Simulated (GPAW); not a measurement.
Crystal: AlAs.

```xyz
2
Lattice="0.0000 2.6485 2.6485 2.6485 0.0000 2.6485 2.6485 2.6485 0.0000" Properties=species:S:1:pos:R:3 pbc="T T T"
As    0.0000    0.0000    0.0000
Al    2.6485    2.6485    2.6485
```

Measurements of this composition are mostly on another form, of space group No. 216.

Base run:

| Property | Result |
| --- | --- |
| Program | GPAW 26.7.0 |
| Functional | RPBE |
| Potentials or basis | the program's PAW data sets (release 1.2.1) made for this functional |
| Cutoff | 600 eV |
| Basis | pw |
| k mesh | 9 × 9 × 9 |
| Occupations | gaussian, width 0.1 eV |
| Spin | no spin polarisation |

Its results: band gap on the k mesh none (metal or under the smearing width); pressure 2.0 GPa.

Q: The run is repeated on the same cell with these changes: functional from RPBE to PBE; potentials or basis from the program's PAW data sets (release 1.2.1) made for this functional to GPAW PAW data sets (gpaw-data 1.2.1). What comes out?

A: Band gap on the k mesh none (metal or under the smearing width); pressure 0.4 GPa.

Wall-clock times with 2 atoms in the input: PBE single point, 8.9 s; RPBE single point, 8.9 s. They ran on one thread of Arm Neoverse V2. Each time covers all that its run computed. The hosts were shared with other jobs, which can slow a run.
